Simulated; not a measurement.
The elements of this relaxed crystal are hidden behind letters.

```
lattice vectors (Å)
   3.0789    0.0000    0.0000
  -1.5394    2.6664    0.0000
   0.0000    0.0000   18.6627
fractional positions
X 0.0000 0.0000 0.0000
X 0.0000 0.0000 0.5000
X 0.3333 0.6667 0.1268
X 0.6667 0.3333 0.6268
X 0.3333 0.6667 0.3732
X 0.6667 0.3333 0.8732
Z 0.0000 0.0000 0.2500
Z 0.0000 0.0000 0.7500
Q 0.3333 0.6667 0.5693
Q 0.6667 0.3333 0.0693
Q 0.3333 0.6667 0.9307
Q 0.6667 0.3333 0.4307
```

The calculation used DFT PBE, scalar-relativistic, plane waves, PAW. Settings of the last relaxation (12-atom cell): 420 eV, 12×12×2 k points, Gaussian smearing of 0.10 eV, no spin polarisation.

| Item | Value |
| --- | --- |
| Space group | P6_3/mmc (No. 194) |
| Conventional cell | a = 3.079 Å, c = 18.663 Å |
| Volume per atom | 12.77 Å³ |
| Density | 4.22 g/cm³ |
| Formation energy | −0.78 eV/atom |
| Gap on the 12×12×2 mesh of the 12-atom cell | 0 eV (a metal) |

Energies are uncorrected and count from the elements' standard states at the same level.

**Question.** X is a d-block element of period 4, Z is a p-block element of period 3 and Q is a p-block element of period 2. Which elements are they?

**Answer.** X = Ti, Z = Al, Q = C, so the formula is Ti3AlC2, here in the MAX phase (312) type. Density times volume gives a mean mass of 4.22 × 12.77/1.6605 = 32.5 u per atom, and this set has 32.4 u. Around Ti on a site of symmetry -3m lie 6 C at 2.20 Å and 12 Ti at 2.96–3.08 Å; Al has 6 Ti at 2.91 Å and 6 Al at 3.08 Å; C has 6 Ti at 2.08–2.20 Å; 1 more site not described. Other sets within the hints have nearly the same mass, so mass alone doesn't settle it; this one was computed.

Symmetry constrained the relaxation, so the result can be a saddle point.

Wall-clock times with 12 atoms in the input, where recorded: PBE single point (2 runs), 3.8 to 17 s each; PBE cell relaxation (2 runs), 25 s to 1.8 min each. They ran on one thread of Arm Neoverse V2. Launch command: `dft run input.yaml --threads 1 --pin off --max-ram 2560MiB --backend cpu --events-out ev --progress --plain --runs-dir out`. Each time covers all that its run computed. The hosts were shared, and the program was a development build.
